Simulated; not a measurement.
# MgSi (C2/m): a series of runs

Aim: see how the results for MgSi move with the level of theory and the settings. Levels: LDA, r2SCAN. Tasks: band structure, single point, equation of state.

Program: an electronic-structure code. These are calculated values, not measurements. Logs are shortened: lines on timing, memory, paths and dates and some standing lists are left out, and cuts for length are marked.

## (1) Starting point

It takes space group C2/m (No. 12, monoclinic). The conventional cell has a = 10.661 Å, b = 2.966 Å, c = 4.776 Å, α = 90.00°, β = 110.25°, γ = 90.00°. Around Si (site symmetry m) lie 2 Si at 2.58 Å and 5 Mg at 2.82 to 2.92 Å. Around Mg (site symmetry m) lie 7 Si at 2.82 to 2.99 Å and 3 Mg at 2.97 to 3.07 Å.

The cell comes from a database or a generator and needn't be the stable form of this composition.

## (2) Band structure, LDA

Input file input.yaml:

```yaml
crystal:
  lattice:
    - [5.330401, -1.48281, 0.0]
    - [5.330401, 1.48281, 0.0]
    - [-1.652705, 0.0, 4.480628]
  atoms:
    - { symbol: Si, position: [0.347517, 0.347517, 0.158369] }
    - { symbol: Si, position: [0.652483, 0.652483, 0.841631] }
    - { symbol: Mg, position: [0.105793, 0.105793, 0.314048] }
    - { symbol: Mg, position: [0.894207, 0.894207, 0.685952] }
hamiltonian:
  xc: lda
  pseudopotentials: { kind: paw }
kpoints:
  mp_grid: { grid: [9, 9, 6] }
  band_path:
    path:
      - [[0.0, 0.5, 0.0], [0.0, 0.0, 0.0], [0.0, 0.0, -0.5]]
      - [[0.0, 0.5, -0.5], [0.0, 0.0, 0.0], [-0.5, -0.5, 0.5]]
      - [[-0.5, 0.0, 0.5], [0.0, 0.0, 0.0], [-0.5, -0.5, 0.0]]
      - [[-0.5, 0.0, 0.0], [0.0, 0.0, 0.0]]
    npoints: 14
scf:
  occupations: { method: fermi_dirac, width: 0.05 }
  n_extra_bands: 10
output:
  forces: true
  stress: true
  eigenvalues: true
  fatbands: true
  write_density: true
  write_potential: true
  elf: true
  volumetric_format: npy
```

Potentials or basis: built-in PAW.

Run with:

```sh
dft run input.yaml --threads 2 --pin off --max-ram 5632MiB --backend cpu --events-out ev --progress --plain --runs-dir out
```

Output:

```text
Warning: RAYON_NUM_THREADS=2 ignored (pool sized by the plan → 2); use --threads N
scf.n_extra_bands = 10 over 14 filled bands (N_el = 28.0): the run solves 24 bands
Engine: dft, aarch64-unknown-linux-gnu
Pseudopotentials: kind: paw
Pseudopotential: Si, paw, valence charge 4, recommended cutoff 420 eV (normal), Si.paw
Pseudopotential: Mg, paw, valence charge 10, recommended cutoff 420 eV (normal), Mg.paw
Functional definition: SPW92
  exchange = slater_x
  correlation = pw_c
Crystal: 4 atoms, lattice volume = 70.830 Å³
Basis set: ecut = 420 eV, 1375 PW (Γ)
Bands: 24, of which v1, the nominal top of the filled ones, is band 14 counted from 1 (13 counted from 0)
Symmetry: 4 space group operations
Space group: C2/m (ITA 12), of the structure as read, at distance tolerance 4.1e-5 Å
k-points: 140 of 486
Non-local potential: Si, projectors of the file, l = 0: 2, l = 1: 2, l = 2: 2
Non-local potential: Mg, projectors of the file, l = 0: 3, l = 1: 2, l = 2: 1
PAW form: soft (Blöchl's): semilocal exchange-correlation on the pseudo side does not see the compensation charge
PAW frozen core: Si, regenerated for the run's functional, and the local potential with it (the file was generated under x = pbe(κ = 0.804, μ = 0.2195149727645171), c = pbe(β = 0.06672455060314922))
PAW frozen core: Mg, regenerated for the run's functional, and the local potential with it (the file was generated under x = pbe(κ = 0.804, μ = 0.2195149727645171), c = pbe(β = 0.06672455060314922))
PAW one-centre angular grid: Si, 110 points (default); XC on 64 Gauss nodes
PAW one-centre angular grid: Mg, 110 points (default); XC on 64 Gauss nodes
Initial density: superposition of atomic densities (neutral atoms: chi_scale 0, normalization atom), corrected by the library's trained network
Initial wavefunctions: pseudopotential atomic-orbital guess
Functional: x = slater, c = lda
SCF iter   1: F=—  HF=-5020.385916 eV  |F-HF|=—  |Δ(HF+E_count)|=         —  Δρ=5.79e-3  dr2=1.29e-2  ethr=1.77e-3  ⟨swp⟩=5.3  Hψ=16286  notcnv=0  defer=132
preconditioner: auto → Kerker (q_TF=auto, 2.337 Å⁻¹)  [metal: Δε(μ)=0.008 eV  Ē_g=9.793 eV  σ=0.050 eV  W_gap=0.04  n_scr=12 (ndim 8)  ℏωp=15.3 eV  f_vac=0.000  D(μ)=1.55/eV (n_scr^D=6)]
SCF iter   2: F=—  HF=-5020.376843 eV  |F-HF|=—  |Δ(HF+E_count)|=   9.07e-3  Δρ=2.79e-3  dr2=3.97e-3  ethr=4.60e-5  ⟨swp⟩=2.0  Hψ=7323  notcnv=0  defer=435
SCF iter   3: F=—  HF=-5020.375509 eV  |F-HF|=—  |Δ(HF+E_count)|=   1.33e-3  Δρ=7.33e-4  dr2=4.99e-4  ethr=1.42e-5  ⟨swp⟩=2.8  Hψ=5344  notcnv=0  defer=435
SCF iter   4: F=—  HF=-5020.375363 eV  |F-HF|=—  |Δ(HF+E_count)|=   1.46e-4  Δρ=1.52e-4  dr2=1.01e-5  ethr=1.78e-6  ⟨swp⟩=2.9  Hψ=4952  notcnv=0  defer=435
SCF iter   5: F=—  HF=-5020.375356 eV  |F-HF|=—  |Δ(HF+E_count)|=   7.19e-6  Δρ=5.26e-5  dr2=1.56e-6  ethr=3.61e-8  ⟨swp⟩=2.0  Hψ=4086  notcnv=0  defer=435
SCF iter   6: F=-5020.375355 eV  HF=-5020.375355 eV  |F-HF|=6.87e-8  |Δ(HF+E_count)|=   1.06e-6  Δρ=1.18e-5  dr2=6.96e-8  ethr=3.57e-10  ⟨swp⟩=11.2  Hψ=22486  notcnv=0
SCF 1 converged in 6 iterations: F = -5020.375355 eV  dr2 = 6.96e-8
NSCF: frozen V_eff on 102 k-points
SCF converged after 6 iterations
Free energy (F): -5020.375355 eV
Harris-Foulkes:  -5020.375355 eV  (|F-HF|=6.87e-8)
Internal energy: -5020.362891 eV  (E = F + TS)
E sigma→0 (E₀):  -5020.369123 eV
Entropy (-TS):   -0.012464 eV (-3.116 meV/atom)
Fermi energy:    7.797604 eV
--- Per-component energies (eV) ---
  E_band       = -649.992668
  E_kinetic    = 232.396095
  E_local      = -3308.319658  (includes V_loc(G=0)·N_el)
  E_nonlocal   = 246.372561
  E_hartree    = 1206.026782
  E_xc         = -167.925361
  E_vxc        = -170.002585  (∫ρ·V_xc dr)
  E_paw        = -1513.946333  (= ΣΔE_a)
  E_vpaw       = -62.478451  (= ΣTr[D̂ρ^β])
  E_aug_tail   = 0.000014  (compensation charges beyond the density's cutoff)
  E_ewald      = -1715.436612
  E_core_change = 0.469620  (= ΣΔE_core)
  E_smearing   = -0.012464  (= −TS)
  E_closure    = -0.000000  (closes the sum)
  Σ components = -5020.375355   (vs F -5020.375355, Δ=0.00e0)
--- Forces (eV/Å), atoms counted from 1 ---
  atom   1  Si    -0.14252111     0.00000000    -0.13733753
  atom   2  Si     0.14252111    -0.00000000     0.13733753
  atom   3  Mg     0.02690320     0.00000000    -0.00525258
  atom   4  Mg    -0.02690320    -0.00000000     0.00525258
  max |Σ_I F_I| component: 8.67e-19 eV/Å
--- Stress (GPa, compression-positive) ---
       -4.749191       0.000000      -0.566972
        0.000000       0.465843       0.000000
       -0.566972       0.000000      -3.783737
  P = ⅓ Tr σ = -2.6890 GPa (-26.890 kbar)
--- Band table (eV; the first three rows and the last of 140) ---
  k-point 0: bands = ["-67.5429", "-67.5412", "-34.9818", "-34.9670", "-34.9646", "-34.9592", "-34.9590", "-34.9589", "-3.5730", "1.2224", "2.7906", "4.6139", "5.0540", "7.0261", "7.3352", "11.4221", "13.5407", "13.6225", "14.1956", "14.4186", "15.8858", "17.0446", "18.5602", "18.6312"]
  k-point 1: bands = ["-67.5428", "-67.5413", "-34.9808", "-34.9684", "-34.9637", "-34.9598", "-34.9595", "-34.9584", "-3.4371", "0.7370", "3.1898", "3.7643", "5.0045", "7.7156", "8.7085", "11.4173", "11.4220", "13.7749", "14.3175", "16.0160", "16.5415", "16.8524", "17.9143", "18.1748"]
  k-point 2: bands = ["-67.5425", "-67.5416", "-34.9781", "-34.9710", "-34.9627", "-34.9611", "-34.9598", "-34.9580", "-3.0974", "-0.0788", "2.9022", "3.6627", "5.1740", "8.8730", "9.9756", "11.2077", "11.4115", "14.1302", "14.3698", "15.1444", "16.2693", "16.8162", "17.1821", "17.2734"]
  k-point 139: bands = ["-67.5423", "-67.5411", "-34.9813", "-34.9693", "-34.9638", "-34.9631", "-34.9613", "-34.9593", "-2.6382", "0.5865", "1.4579", "2.6555", "7.9516", "9.4036", "9.7800", "11.7377", "11.8296", "12.1099", "13.9846", "15.2529", "15.5312", "15.7101", "16.2877", "16.9097"]
```

Run time: 7.8 s. Hardware: 2 threads of Arm Neoverse V2, shared host; peak memory 0.45 GiB.

What came out:

| Quantity | Value |
| --- | --- |
| Free energy | -5020.3754 eV |
| Pressure | -2.7 GPa |
| Largest force | 0.198 eV/Å |
| Band gap on the k mesh | none (metal or under the smearing width) |

Forces in eV/Å, atoms in the order of the input:
```
Si  -0.143  0.000 -0.137
Si   0.143  0.000  0.137
Mg   0.027  0.000 -0.005
Mg  -0.027  0.000  0.005
```

Stress tensor (GPa, compression positive):
```
-4.75  0.00 -0.57
 0.00  0.47  0.00
-0.57  0.00 -3.78
```

Levels at the corners of the path, in eV from the Fermi level:
```tsv
point	band 11	band 12	band 13	band 14	band 15	band 16	band 17	band 18
X	-3.92	-3.62	-0.71	-0.04	0.67	0.76	1.06	2.11
Γ	-5.01	-3.18	-2.74	-0.77	-0.46	3.62	5.74	5.82
Y	-5.08	-4.29	-1.82	-0.07	3.61	4.39	4.71	6.12
L	-4.01	-3.54	-2.78	-1.91	0.18	0.35	1.61	2.49
Γ	-5.01	-3.18	-2.74	-0.77	-0.46	3.62	5.74	5.82
Z	-6.54	-5.34	0.00	1.75	3.63	3.84	3.94	5.93
N	-4.01	-3.54	-2.78	-1.91	0.18	0.35	1.61	2.49
Γ	-5.01	-3.18	-2.74	-0.77	-0.46	3.62	5.74	5.82
M	-4.15	-3.00	-1.51	0.67	1.59	2.98	3.29	3.76
R	-3.92	-3.62	-0.71	-0.04	0.67	0.76	1.06	2.11
Γ	-5.01	-3.18	-2.74	-0.77	-0.46	3.62	5.74	5.82
```

Caveat: the PAW data sets come from PBE, with cores solved anew for the run's functional, which leaves a small shift of forces and pressure.

## (3) Single point, LDA, 16.64 Å³/atom (volume scaled by 0.94)

Input file input.yaml:

```yaml
crystal:
  lattice:
    - [5.2215867735, -1.4525400779, 0.0]
    - [5.2215867735, 1.4525400779, 0.0]
    - [-1.6189668598, 0.0, 4.3891609471]
  atoms:
    - { symbol: Si, position: [0.347517, 0.347517, 0.158369] }
    - { symbol: Si, position: [0.652483, 0.652483, 0.841631] }
    - { symbol: Mg, position: [0.105793, 0.105793, 0.314048] }
    - { symbol: Mg, position: [0.894207, 0.894207, 0.685952] }
hamiltonian:
  xc: lda
  pseudopotentials: { kind: paw }
kpoints:
  mp_grid: { grid: [9, 9, 6] }
scf:
  occupations: { method: fermi_dirac, width: 0.05 }
output:
  forces: true
  stress: true
  eigenvalues: true
```

Potentials or basis: built-in PAW.

Run with:

```sh
dft run input.yaml --threads 2 --pin off --max-ram 5632MiB --backend cpu --events-out ev --progress --plain --runs-dir out
```

Run time: 3.4 s. Hardware: 2 threads of Arm Neoverse V2, shared host; peak memory 0.4 GiB.

Results (log left out):

| Quantity | Value |
| --- | --- |
| Free energy | -5020.3943 eV |
| Pressure | 1.5 GPa |
| Largest force | 0.066 eV/Å |
| Band gap on the k mesh | none (metal or under the smearing width) |

Caveat: the PAW data sets come from PBE, with cores solved anew for the run's functional, which leaves a small shift of forces and pressure.

## (4) Single point, LDA, 17.00 Å³/atom (volume scaled by 0.96)

Changes to input.yaml since step 3:

```diff
@@ -2,5 +2,5 @@
   lattice:
-    - [5.2215867735, -1.4525400779, 0.0]
-    - [5.2215867735, 1.4525400779, 0.0]
-    - [-1.6189668598, 0.0, 4.3891609471]
+    - [5.2583597229, -1.4627695704, 0.0]
+    - [5.2583597229, 1.4627695704, 0.0]
+    - [-1.6303684105, 0.0, 4.4200715497]
   atoms:
```

Run with:

```sh
dft run input.yaml --threads 2 --pin off --max-ram 5632MiB --backend cpu --events-out ev --progress --plain --runs-dir out
```

Wall time 3.7 s (2 threads of Arm Neoverse V2, shared host); peak memory 0.4 GiB.

The run converged. Its results:

- Free energy: -5020.4005 eV
- Pressure: -0.1 GPa
- Largest force: 0.114 eV/Å
- Band gap on the k mesh: none (metal or under the smearing width)

Caveat: the PAW data sets come from PBE, with cores solved anew for the run's functional, which leaves a small shift of forces and pressure.

## (5) Single point, LDA, 17.35 Å³/atom (volume scaled by 0.98)

Changes to input.yaml since step 4:

```diff
@@ -2,5 +2,5 @@
   lattice:
-    - [5.2583597229, -1.4627695704, 0.0]
-    - [5.2583597229, 1.4627695704, 0.0]
-    - [-1.6303684105, 0.0, 4.4200715497]
+    - [5.2946254187, -1.4728579552, 0.0]
+    - [5.2946254187, 1.4728579552, 0.0]
+    - [-1.6416126859, 0.0, 4.450555765]
   atoms:
```

Run with:

```sh
dft run input.yaml --threads 2 --pin off --max-ram 5632MiB --backend cpu --events-out ev --progress --plain --runs-dir out
```

Wall time 3.8 s (2 threads of Arm Neoverse V2, shared host); peak memory 0.4 GiB.

The run converged. Its results:

* Free energy: -5020.3937 eV
* Pressure: -1.4 GPa
* Largest force: 0.158 eV/Å
* Band gap on the k mesh: none (metal or under the smearing width)

Caveat: the PAW data sets come from PBE, with cores solved anew for the run's functional, which leaves a small shift of forces and pressure.

## (6) Single point, LDA, 17.71 Å³/atom

Changes to input.yaml since step 5:

```diff
@@ -2,5 +2,5 @@
   lattice:
-    - [5.2946254187, -1.4728579552, 0.0]
-    - [5.2946254187, 1.4728579552, 0.0]
-    - [-1.6416126859, 0.0, 4.450555765]
+    - [5.330401, -1.48281, 0.0]
+    - [5.330401, 1.48281, 0.0]
+    - [-1.652705, 0.0, 4.480628]
   atoms:
@@ -21 +21,5 @@
   eigenvalues: true
+  write_density: true
+  write_potential: true
+  elf: true
+  volumetric_format: npy
```

Potentials or basis: built-in PAW.

Run with:

```sh
dft run input.yaml --threads 2 --pin off --max-ram 5632MiB --backend cpu --events-out ev --progress --plain --runs-dir out
```

It took 4.8 s on 2 threads of Arm Neoverse V2, shared host; peak memory 0.41 GiB.

The run converged. Its results:

```
Free energy            : -5020.3754 eV
Pressure               : -2.7 GPa
Largest force          : 0.198 eV/Å
Band gap on the k mesh : none (metal or under the smearing width)
```

Caveat: the PAW data sets come from PBE, with cores solved anew for the run's functional, which leaves a small shift of forces and pressure.

## (7) Single point, LDA, 18.06 Å³/atom (volume scaled by 1.02)

Changes to input.yaml since step 6:

```diff
@@ -2,5 +2,5 @@
   lattice:
-    - [5.330401, -1.48281, 0.0]
-    - [5.330401, 1.48281, 0.0]
-    - [-1.652705, 0.0, 4.480628]
+    - [5.3657026977, -1.49263022, 0.0]
+    - [5.3657026977, 1.49263022, 0.0]
+    - [-1.6636503852, 0.0, 4.5103018979]
   atoms:
@@ -21,5 +21 @@
   eigenvalues: true
-  write_density: true
-  write_potential: true
-  elf: true
-  volumetric_format: npy
```

Run with:

```sh
dft run input.yaml --threads 2 --pin off --max-ram 5632MiB --backend cpu --events-out ev --progress --plain --runs-dir out
```

It took 3.8 s on 2 threads of Arm Neoverse V2, shared host; peak memory 0.41 GiB.

Results (log left out):

* Free energy: -5020.3466 eV
* Pressure: -3.8 GPa
* Largest force: 0.234 eV/Å
* Band gap on the k mesh: none (metal or under the smearing width)

Caveat: the PAW data sets come from PBE, with cores solved anew for the run's functional, which leaves a small shift of forces and pressure.

## (8) Single point, LDA, 18.42 Å³/atom (volume scaled by 1.04)

Changes to input.yaml since step 7:

```diff
@@ -2,5 +2,5 @@
   lattice:
-    - [5.3657026977, -1.49263022, 0.0]
-    - [5.3657026977, 1.49263022, 0.0]
-    - [-1.6636503852, 0.0, 4.5103018979]
+    - [5.4005458993, -1.5023228956, 0.0]
+    - [5.4005458993, 1.5023228956, 0.0]
+    - [-1.6744536125, 0.0, 4.5395903932]
   atoms:
```

Run with:

```sh
dft run input.yaml --threads 2 --pin off --max-ram 5632MiB --backend cpu --events-out ev --progress --plain --runs-dir out
```

Run time: 4.1 s. Hardware: 2 threads of Arm Neoverse V2, shared host; peak memory 0.41 GiB.

Results (log left out):

| Item | Value |
| --- | --- |
| Free energy | -5020.3084 eV |
| Pressure | -4.8 GPa |
| Largest force | 0.267 eV/Å |
| Band gap on the k mesh | none (metal or under the smearing width) |

Caveat: the PAW data sets come from PBE, with cores solved anew for the run's functional, which leaves a small shift of forces and pressure.

## (9) Single point, LDA, 18.77 Å³/atom (volume scaled by 1.06)

Changes to input.yaml since step 8:

```diff
@@ -2,5 +2,5 @@
   lattice:
-    - [5.4005458993, -1.5023228956, 0.0]
-    - [5.4005458993, 1.5023228956, 0.0]
-    - [-1.6744536125, 0.0, 4.5395903932]
+    - [5.4349452083, -1.5118920892, 0.0]
+    - [5.4349452083, 1.5118920892, 0.0]
+    - [-1.6851192097, 0.0, 4.5685057613]
   atoms:
```

Potentials or basis: built-in PAW.

Run with:

```sh
dft run input.yaml --threads 2 --pin off --max-ram 5632MiB --backend cpu --events-out ev --progress --plain --runs-dir out
```

Run time: 3.9 s. Hardware: 2 threads of Arm Neoverse V2, shared host; peak memory 0.41 GiB.

It converged, with:

| Quantity | Value |
| --- | --- |
| Free energy | -5020.2618 eV |
| Pressure | -5.7 GPa |
| Largest force | 0.297 eV/Å |
| Band gap on the k mesh | none (metal or under the smearing width) |

Caveat: the PAW data sets come from PBE, with cores solved anew for the run's functional, which leaves a small shift of forces and pressure.

## (10) Equation of state, LDA

This step only gathers the single runs of the series.

What came out:

```
Equilibrium volume                        : 16.99 Å³/atom
Bulk modulus at fixed shape and positions : 71 GPa
Pressure derivative of the bulk modulus   : 4.2
```

Energy against volume, from the lowest point:
```tsv
volume (Å³/atom)	energy (meV/atom)
16.645	1.55
16.999	0.00
17.353	1.69
17.707	6.28
18.062	13.48
18.416	23.02
18.770	34.66
```

Caveat: the cell was scaled at fixed shape and fractional positions, which overstates the stiffness of a crystal with free parameters, most of all of layers and chains.

## (11) Band structure, r2SCAN

Input file input.yaml:

```yaml
crystal:
  lattice:
    - [5.330401, -1.48281, 0.0]
    - [5.330401, 1.48281, 0.0]
    - [-1.652705, 0.0, 4.480628]
  atoms:
    - { symbol: Si, position: [0.347517, 0.347517, 0.158369] }
    - { symbol: Si, position: [0.652483, 0.652483, 0.841631] }
    - { symbol: Mg, position: [0.105793, 0.105793, 0.314048] }
    - { symbol: Mg, position: [0.894207, 0.894207, 0.685952] }
hamiltonian:
  xc: r2scan
  pseudopotentials: { kind: paw }
kpoints:
  mp_grid: { grid: [9, 9, 6] }
  band_path:
    path:
      - [[0.0, 0.5, 0.0], [0.0, 0.0, 0.0], [0.0, 0.0, -0.5]]
      - [[0.0, 0.5, -0.5], [0.0, 0.0, 0.0], [-0.5, -0.5, 0.5]]
      - [[-0.5, 0.0, 0.5], [0.0, 0.0, 0.0], [-0.5, -0.5, 0.0]]
      - [[-0.5, 0.0, 0.0], [0.0, 0.0, 0.0]]
    npoints: 14
scf:
  occupations: { method: fermi_dirac, width: 0.05 }
  n_extra_bands: 10
output:
  forces: true
  stress: true
  eigenvalues: true
  fatbands: false
```

Run with:

```sh
dft run input.yaml --threads 2 --pin off --max-ram 5632MiB --backend cpu --events-out ev --progress --plain --runs-dir out
```

It took 15 s on 2 threads of Arm Neoverse V2, shared host; peak memory 0.82 GiB.

Results (log left out):

```yaml
Free_energy: -5130.4728 eV
Pressure: -0.7 GPa
Largest_force: 0.216 eV/Å
Band_gap_on_the_k_mesh: none (metal or under the smearing width)
```

Forces on the atoms (eV/Å):
```
Si  -0.185  0.000 -0.112
Si   0.185  0.000  0.112
Mg   0.028  0.000 -0.035
Mg  -0.028  0.000  0.035
```

Stress tensor (GPa, compression positive):
```
-3.16  0.00 -0.24
 0.00  3.22  0.00
-0.24  0.00 -2.29
```

Levels at the corners of the path, in eV from the Fermi level:
| point | band 12 | band 13 | band 14 | band 15 | band 16 | band 17 |
| --- | --- | --- | --- | --- | --- | --- |
| X | -3.82 | -0.91 | -0.14 | 0.69 | 0.77 | 1.10 |
| Γ | -3.52 | -3.06 | -0.75 | -0.29 | 3.91 | 6.22 |
| Y | -4.59 | -2.02 | -0.01 | 3.90 | 4.71 | 5.09 |
| L | -3.83 | -3.08 | -2.03 | 0.14 | 0.37 | 1.85 |
| Γ | -3.52 | -3.06 | -0.75 | -0.29 | 3.91 | 6.22 |
| Z | -5.71 | -0.08 | 1.86 | 3.92 | 4.06 | 4.33 |
| N | -3.83 | -3.08 | -2.03 | 0.14 | 0.37 | 1.85 |
| Γ | -3.52 | -3.06 | -0.75 | -0.29 | 3.91 | 6.22 |
| M | -3.14 | -1.72 | 0.85 | 1.74 | 3.08 | 3.55 |
| R | -3.82 | -0.91 | -0.14 | 0.69 | 0.77 | 1.10 |
| Γ | -3.52 | -3.06 | -0.75 | -0.29 | 3.91 | 6.22 |

Caveat: the PAW data sets come from PBE, with cores solved anew for the run's functional, which leaves a small shift of forces and pressure.

## (12) Summary

| task | level | cutoff (eV) | points for each segment of the path | gap on the mesh (eV) | pressure (GPa) | largest force (eV/Å) |
| --- | --- | --- | --- | --- | --- | --- |
| band structure | LDA | 420 | 14 | none | -2.7 | 0.20 |
| equation of state | LDA | 420 | - | - | - | - |
| band structure | r2SCAN | 500 | 14 | none | -0.7 | 0.22 |

Alike in all rows: potentials or basis built-in PAW; no spin polarisation; cell as given; k mesh 9 × 9 × 6; smearing fermi-dirac 0.05 eV.

Caveats: the PAW data sets come from PBE, with cores solved anew for the run's functional, which leaves a small shift of forces and pressure (some runs); the cell was scaled at fixed shape and fractional positions, which overstates the stiffness of a crystal with free parameters, most of all of layers and chains (some runs).

Total energies depend on the potentials used, so only differences within one code and one set of settings carry meaning.
